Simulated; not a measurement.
# Mn3Si (P1): convergence with k mesh

Aim: find how far k mesh must go before the results for Mn3Si settle, at PBE. This setting moves, with any that are tied to it; all else stays.

Everything below comes from runs of the program. Logs are shortened: lines on timing, memory, paths and dates and some standing lists are left out, and cuts for length are marked.

## 1. The cell of the first run

The typed cell holds 4 atoms: a = 4.046 Å, b = 4.046 Å, c = 4.046 Å, α = 60.00°, β = 60.00°, γ = 60.00°.

The cell isn't the ideal one: atoms moved at random, drawn with an rms of 0.05 Å.

## 2. With k mesh 3 × 3 × 3

Contents of input.yaml:

```yaml
crystal:
  lattice:
    - [0.0, 2.861, 2.861]
    - [2.861, 0.0, 2.861]
    - [2.861, 2.861, 0.0]
  atoms:
    - { symbol: Mn, position: [0.744606, 0.772294, 0.741877], spin: 4.0 }
    - { symbol: Mn, position: [0.268012, 0.243566, 0.247757], spin: 4.0 }
    - { symbol: Mn, position: [0.511109, 0.474926, 0.505556], spin: 4.0 }
    - { symbol: Si, position: [0.002578, 0.002802, -0.013743] }
hamiltonian:
  xc: pbe
  pseudopotentials: { kind: paw }
magnetization:
  spin_polarized: true
kpoints:
  mp_grid: { grid: [3, 3, 3] }
scf:
  occupations: { method: fermi_dirac, width: 0.1 }
output:
  forces: true
  stress: true
  eigenvalues: true
```

Potentials or basis: built-in PAW.

On the command line:

```
$ dft run input.yaml --threads 2 --pin off --max-ram 5632MiB --backend cpu --events-out ev --progress --plain --runs-dir out
```

Wall time 5.7 s (2 threads of Arm Neoverse V2, shared host); peak memory 0.37 GiB.

What came out:

```yaml
Free_energy: -12333.5355 eV
Pressure: -10.5 GPa
Largest_force: 1.223 eV/Å
Band_gap_on_the_k_mesh: none (metal or under the smearing width)
Net_moment: 1.36 μB per cell
Absolute_moment: 3.43 μB per cell
Site_moments: Mn -0.45, -0.48, +2.20; Si +0.02 μB
```

## 3. With k mesh 4 × 4 × 4

Edit input.yaml of step 2 so:

```diff
@@ -16,3 +16,3 @@
 kpoints:
-  mp_grid: { grid: [3, 3, 3] }
+  mp_grid: { grid: [4, 4, 4] }
 scf:
```

Potentials or basis: built-in PAW.

On the command line:

```
$ dft run input.yaml --threads 2 --pin off --max-ram 5632MiB --backend cpu --events-out ev --progress --plain --runs-dir out
```

Run time: 12 s. Hardware: 2 threads of Arm Neoverse V2, shared host; peak memory 0.45 GiB.

What came out:

| Quantity | Value |
| --- | --- |
| Free energy | -12333.4776 eV |
| Pressure | -7.2 GPa |
| Largest force | 1.109 eV/Å |
| Band gap on the k mesh | none (metal or under the smearing width) |
| Net moment | 1.05 μB per cell |
| Absolute moment | 4.36 μB per cell |
| Site moments | Mn -0.75, -0.76, +2.45; Si +0.04 μB |

## 4. With k mesh 5 × 5 × 5

Edit input.yaml of step 3 so:

```diff
@@ -16,3 +16,3 @@
 kpoints:
-  mp_grid: { grid: [4, 4, 4] }
+  mp_grid: { grid: [5, 5, 5] }
 scf:
```

On the command line:

```
$ dft run input.yaml --threads 2 --pin off --max-ram 5632MiB --backend cpu --events-out ev --progress --plain --runs-dir out
```

Run time: 21 s. Hardware: 2 threads of Arm Neoverse V2, shared host; peak memory 0.51 GiB.

What came out:

```yaml
Free_energy: -12333.5127 eV
Pressure: -7.5 GPa
Largest_force: 1.215 eV/Å
Band_gap_on_the_k_mesh: none (metal or under the smearing width)
Net_moment: 1.04 μB per cell
Absolute_moment: 4.34 μB per cell
Site_moments: Mn -0.75, -0.77, +2.45; Si +0.04 μB
```

## 5. With k mesh 6 × 6 × 6

Edit input.yaml of step 4 so:

```diff
@@ -16,3 +16,3 @@
 kpoints:
-  mp_grid: { grid: [5, 5, 5] }
+  mp_grid: { grid: [6, 6, 6] }
 scf:
```

On the command line:

```
$ dft run input.yaml --threads 2 --pin off --max-ram 5632MiB --backend cpu --events-out ev --progress --plain --runs-dir out
```

It took 68 s on 2 threads of Arm Neoverse V2, shared host; peak memory 1.3 GiB.

Results:

* Free energy: -12333.5024 eV
* Pressure: -7.5 GPa
* Largest force: 1.170 eV/Å
* Band gap on the k mesh: none (metal or under the smearing width)
* Net moment: 1.03 μB per cell
* Absolute moment: 4.34 μB per cell
* Site moments: Mn -0.75, -0.77, +2.44; Si +0.04 μB

## 6. With k mesh 7 × 7 × 7

Edit input.yaml of step 5 so:

```diff
@@ -16,3 +16,3 @@
 kpoints:
-  mp_grid: { grid: [6, 6, 6] }
+  mp_grid: { grid: [7, 7, 7] }
 scf:
```

Potentials or basis: built-in PAW.

On the command line:

```
$ dft run input.yaml --threads 2 --pin off --max-ram 5632MiB --backend cpu --events-out ev --progress --plain --runs-dir out
```

Run time: 57 s. Hardware: 2 threads of Arm Neoverse V2, shared host; peak memory 0.78 GiB.

It converged, with:

```yaml
Free_energy: -12333.5053 eV
Pressure: -7.5 GPa
Largest_force: 1.179 eV/Å
Band_gap_on_the_k_mesh: none (metal or under the smearing width)
Net_moment: 1.03 μB per cell
Absolute_moment: 4.35 μB per cell
Site_moments: Mn -0.75, -0.77, +2.44; Si +0.04 μB
```

## 7. With k mesh 9 × 9 × 9

Edit input.yaml of step 6 so:

```diff
@@ -16,3 +16,3 @@
 kpoints:
-  mp_grid: { grid: [7, 7, 7] }
+  mp_grid: { grid: [9, 9, 9] }
 scf:
```

On the command line:

```
$ dft run input.yaml --threads 2 --pin off --max-ram 5632MiB --backend cpu --events-out ev --progress --plain --runs-dir out
```

Wall time 1.9 min (2 threads of Arm Neoverse V2, shared host); peak memory 1.2 GiB.

The run converged. Its results:

```
Free energy            : -12333.5048 eV
Pressure               : -7.5 GPa
Largest force          : 1.181 eV/Å
Band gap on the k mesh : none (metal or under the smearing width)
Net moment             : 1.03 μB per cell
Absolute moment        : 4.35 μB per cell
Site moments           : Mn -0.75, -0.77, +2.44; Si +0.04 μB
```

## 8. With k mesh 11 × 11 × 11

Edit input.yaml of step 7 so:

```diff
@@ -16,3 +16,3 @@
 kpoints:
-  mp_grid: { grid: [9, 9, 9] }
+  mp_grid: { grid: [11, 11, 11] }
 scf:
```

On the command line:

```
$ dft run input.yaml --threads 2 --pin off --max-ram 5632MiB --backend cpu --events-out ev --progress --plain --runs-dir out
```

Wall time 3.4 min (2 threads of Arm Neoverse V2, shared host); peak memory 1.9 GiB.

It converged, with:

```yaml
Free_energy: -12333.5048 eV
Pressure: -7.5 GPa
Largest_force: 1.180 eV/Å
Band_gap_on_the_k_mesh: none (metal or under the smearing width)
Net_moment: 1.03 μB per cell
Absolute_moment: 4.35 μB per cell
Site_moments: Mn -0.75, -0.77, +2.44; Si +0.04 μB
```

## 9. With k mesh 13 × 13 × 13

Edit input.yaml of step 8 so:

```diff
@@ -16,3 +16,3 @@
 kpoints:
-  mp_grid: { grid: [11, 11, 11] }
+  mp_grid: { grid: [13, 13, 13] }
 scf:
```

Potentials or basis: built-in PAW.

On the command line:

```
$ dft run input.yaml --threads 2 --pin off --max-ram 5632MiB --backend cpu --events-out ev --progress --plain --runs-dir out
```

The log of the run:

```text
Warning: RAYON_NUM_THREADS=2 ignored (pool sized by the plan → 2); use --threads N
Engine: dft, aarch64-unknown-linux-gnu
Pseudopotentials: kind: paw
Pseudopotential: Mn, paw, valence charge 15, recommended cutoff 420 eV (normal), Mn.paw
Pseudopotential: Si, paw, valence charge 4, recommended cutoff 420 eV (normal), Si.paw
Functional definition: PBE
  parameter kappa = 0.804
  parameter beta = 0.06672455060314922
  exchange = pbe_x(kappa = kappa, mu = beta*pi^2/3)
  correlation = pbe_c(beta = beta)
Crystal: 4 atoms, lattice volume = 46.836 Å³
Basis set: ecut = 420 eV, 941 PW (Γ), exchange–correlation on 60×60×60 points (8 copies of the dense FFT grid, shifted against one another)
Bands: 37, of which v1, the nominal top of the filled ones, is band 25 counted from 1 (24 counted from 0)
Symmetry: 1 space group operations
Space group: P1 (ITA 1), of the structure as read, at distance tolerance 3.6e-5 Å
Magnetic group: BNS 1.1 (UNI 1), of the structure as read, at distance tolerance 3.6e-5 Å
k-points: 1099 of 2197 (time reversal used)
Non-local potential: Mn, projectors of the file, l = 0: 3, l = 1: 2, l = 2: 3, l = 3: 1
Non-local potential: Si, projectors of the file, l = 0: 2, l = 1: 2, l = 2: 2
PAW form: soft (Blöchl's): semilocal exchange-correlation on the pseudo side does not see the compensation charge
PAW one-centre angular grid: Mn, 590 points (default); XC on 64 Gauss nodes
PAW one-centre angular grid: Si, 110 points (default); XC on 64 Gauss nodes
Initial density: superposition of atomic densities (chi_scale 0.1, normalization cell)
Starting moments: Σ|m| = 12 μB on 3 of 4 sites
Initial wavefunctions: pseudopotential atomic-orbital guess
Functional: x = pbe(κ = 0.804, μ = 0.2195149727645171), c = pbe(β = 0.06672455060314922)
SCF iter   1: F=—  HF=-12337.880180 eV  |F-HF|=—  |Δ(HF+E_count)|=         —  Δρ=3.26e-1 (↑3.26e-1 ↓2.11e-1)  dr2=6.12e0  dr2_m=3.05e1  M=2.765 μB ∫|m|=2.977 μB  β_m=0.30  ethr=3.10e-3  ⟨swp⟩=5.5  Hψ=291195  notcnv=0
[... 16 lines left out ...]
SCF iter  14: F=—  HF=-12333.504765 eV  |F-HF|=—  |Δ(HF+E_count)|=   4.40e-7  Δρ=2.16e-5 (↑2.16e-5 ↓9.39e-6)  dr2=3.17e-7  dr2_m=2.40e-8  M=1.029 μB ∫|m|=4.351 μB  β_m=0.83  ethr=7.51e-9  ⟨swp⟩=2.3  Hψ=109031  notcnv=0  defer=3855
SCF iter  15: F=—  HF=-12333.504765 eV  |F-HF|=—  |Δ(HF+E_count)|=   1.01e-7  Δρ=6.38e-6 (↑6.38e-6 ↓2.92e-6)  dr2=2.20e-8  dr2_m=4.88e-9  M=1.029 μB ∫|m|=4.351 μB  β_m=0.92  ethr=6.47e-10  ⟨swp⟩=2.4  Hψ=123647  notcnv=0  defer=3855
SCF iter  16: F=-12333.504765 eV  HF=-12333.504765 eV  |F-HF|=5.79e-8  |Δ(HF+E_count)|=   5.83e-9  Δρ=6.95e-6 (↑6.95e-6 ↓4.70e-6)  dr2=6.30e-8  dr2_m=1.03e-9  M=1.029 μB ∫|m|=4.351 μB  ethr=4.49e-11  ⟨swp⟩=7.3  Hψ=298615  notcnv=0
SCF 1 converged in 16 iterations: F = -12333.504765 eV  dr2 = 6.30e-8
WARN: the starting moments were not kept: 2 of 3 ended reversed and 1 kept their direction, counting a site from 0.1 μB. The largest reversed, site 1 (counted from 0, in the order of the report's site_moments_mub), started with +4.0 μB and closes at -7.7e-1 μB in its sphere. The net magnetisation is 1.0e0 μB in size, at most 0.1 of the 12 μB that the starting moments add up to as vectors. The SCF closed on another magnetic arrangement than the starting moments describe; that does not show which of the two is lower. To try another start: change the starting moments (crystal.atoms[].spin, magnetization.per_species, magnetization.initial_magnetization, or on a non-collinear deck that types none of these the spinor_matrix: blocks that start its atoms; where the total moment is fixed, keep their sum and leave initial_magnetization as it is; typed ones take the place of any that the run laid by itself, positive ones on a crystal's lanthanoids without a Hubbard term where scf.initial_density.shell_occupations: [] is typed); see also scf.mixing.spin_hold.
SCF converged after 16 iterations
Magnetization: 1.0294 μB (25.0147 up, 23.9853 down)
Absolute magnetization: 4.3506 μB (∫|ρ↑−ρ↓|, with the PAW one-centre terms)
Spin contamination: 1.3107 ħ² per cell (⟨S²⟩ above its minimum at these occupations)
Per-site moments (μB) at R_I (Å): [(-0.7530494443148305, 0.9575057366865568), (-0.7711974444956958, 0.9981152567048248), (2.4444799768752365, 0.9575057366865568), (0.037116976280991344, 0.9989563923845592)]
Free energy (F): -12333.504765 eV
Harris-Foulkes:  -12333.504765 eV  (|F-HF|=5.79e-8)
Internal energy: -12333.407668 eV  (E = F + TS)
E sigma→0 (E₀):  -12333.456216 eV
Entropy (-TS):   -0.097097 eV (-24.274 meV/atom)
Fermi energy:    17.284090 eV
--- Per-component energies (eV) ---
  E_band       = -562.756172
  E_kinetic    = 966.982380
  E_local      = -5755.183435  (includes V_loc(G=0)·N_el)
  E_nonlocal   = 743.279886
  E_hartree    = 2433.467401
  E_xc         = -401.636294
  E_vxc        = -490.702342  (∫ρ·V_xc dr)
  E_paw        = -4409.751336  (= ΣΔE_a)
  E_vpaw       = -894.073886  (= ΣTr[D̂ρ^β])
  E_aug_tail   = -0.000022  (compensation charges beyond the density's cutoff)
  E_ewald      = -5910.566248
  E_smearing   = -0.097097  (= −TS)
  E_closure    = 0.000000  (closes the sum)
  Σ components = -12333.504765   (vs F -12333.504765, Δ=0.00e0)
--- Forces (eV/Å), atoms counted from 1 ---
  atom   1  Mn    -0.85416173     0.65435577    -0.48432985
  atom   2  Mn     0.19911618    -0.66118969    -0.18357825
  atom   3  Mn     0.42212080    -0.38546180     0.56627955
  atom   4  Si     0.23289833     0.39231754     0.10160093
  max |Σ_I F_I| component: 2.76e-5 eV/Å
--- Stress (GPa, compression-positive) ---
       -7.577075      -0.031022       0.643017
       -0.031022      -7.216184      -0.395734
        0.643017      -0.395734      -7.601534
  P = ⅓ Tr σ = -7.4649 GPa (-74.649 kbar)
--- Band table (eV; the first three rows and the last of 2198) ---
  k-point 0 ↑: bands = ["-63.2581", "-61.3006", "-61.2752", "-32.0311", "-32.0198", "-32.0154", "-30.1245", "-30.1230", "-30.1200", "-30.0294", "-30.0226", "-30.0122", "6.1834", "13.2757", "13.3408", "13.5779", "13.6557", "13.7072", "14.6407", "14.6638", "14.6884", "17.0831", "17.0999", "17.8863", "18.0166", "18.0751", "18.4694", "18.4838", "20.6631", "21.8762", "22.0015", "22.0478", "23.0958", "23.1925", "23.2816", "26.6198", "26.6596"]
  k-point 1 ↑: bands = ["-63.2580", "-61.3003", "-61.2756", "-32.0315", "-32.0202", "-32.0152", "-30.1235", "-30.1211", "-30.1182", "-30.0305", "-30.0247", "-30.0134", "6.2624", "13.1806", "13.2260", "13.4928", "13.8041", "13.8689", "14.6285", "14.6499", "14.6827", "17.0676", "17.0877", "17.7973", "17.9255", "18.0045", "18.4492", "18.4900", "20.7056", "21.7855", "21.9254", "22.0624", "22.9784", "23.2121", "23.3048", "26.4527", "26.5075"]
  k-point 2 ↑: bands = ["-63.2577", "-61.2995", "-61.2768", "-32.0324", "-32.0211", "-32.0150", "-30.1202", "-30.1168", "-30.1131", "-30.0340", "-30.0304", "-30.0168", "6.4949", "13.0387", "13.0756", "13.1948", "14.1057", "14.1879", "14.5630", "14.6481", "14.6780", "17.0192", "17.0546", "17.5812", "17.7154", "17.8387", "18.3670", "18.4764", "20.6995", "21.3456", "21.8186", "21.9021", "23.1171", "23.2803", "23.4502", "26.2791", "26.3268"]
  k-point 1098 ↓: bands = ["-62.1249", "-62.1178", "-60.4541", "-30.9720", "-30.9345", "-30.9050", "-30.8924", "-30.8751", "-30.8584", "-29.2662", "-29.2407", "-29.2363", "8.3884", "10.8868", "13.3166", "13.4302", "14.9339", "15.2117", "15.2534", "15.3971", "15.5164", "15.9583", "16.0272", "16.1112", "17.9959", "18.1309", "18.5851", "18.8609", "18.9224", "21.0230", "21.2500", "21.8850", "22.9887", "23.2614", "26.6148", "28.2574", "28.4618"]
```

It took 5.6 min on 2 threads of Arm Neoverse V2, shared host; peak memory 3 GiB.

Results:

```
Free energy            : -12333.5048 eV
Pressure               : -7.5 GPa
Largest force          : 1.180 eV/Å
Band gap on the k mesh : none (metal or under the smearing width)
Net moment             : 1.03 μB per cell
Absolute moment        : 4.35 μB per cell
Site moments           : Mn -0.75, -0.77, +2.44; Si +0.04 μB
```

## 10. Summary

| k mesh | energy less the tightest run, at zero smearing (meV/atom) | pressure (GPa) | largest force (eV/Å) | absolute moment (μB) | SCF cycles | CPU time (s) | peak memory (GiB) |
| --- | --- | --- | --- | --- | --- | --- | --- |
| 3 × 3 × 3 | -4.87 | -10.46 | 1.223 | 3.43 | 14 | 11 | 0.37 |
| 4 × 4 × 4 | 7.49 | -7.21 | 1.109 | 4.36 | 18 | 24 | 0.45 |
| 5 × 5 × 5 | -2.27 | -7.53 | 1.215 | 4.34 | 16 | 40 | 0.51 |
| 6 × 6 × 6 | 0.72 | -7.48 | 1.170 | 4.34 | 20 | 130 | 1.3 |
| 7 × 7 × 7 | -0.06 | -7.47 | 1.179 | 4.35 | 17 | 110 | 0.78 |
| 9 × 9 × 9 | -0.02 | -7.46 | 1.181 | 4.35 | 16 | 220 | 1.2 |
| 11 × 11 × 11 | 0.01 | -7.47 | 1.180 | 4.35 | 16 | 390 | 1.9 |
| 13 × 13 × 13 | 0.00 | -7.46 | 1.180 | 4.35 | 16 | 640 | 3 |

Against the tightest run, the energy stays within 1 meV/atom from 6 × 6 × 6 on; the pressure stays within 0.1 GPa from 5 × 5 × 5 on; the largest force stays within 0.005 eV/Å from 7 × 7 × 7 on; the absolute moment stays within 0.02 μB from 4 × 4 × 4 on. Meshes of other sizes hit other points, so gaps and Fermi surfaces needn't settle smoothly. The tightest run that finished is the yardstick and may itself not be fully converged.

Caveats: the starting moments weren't kept.
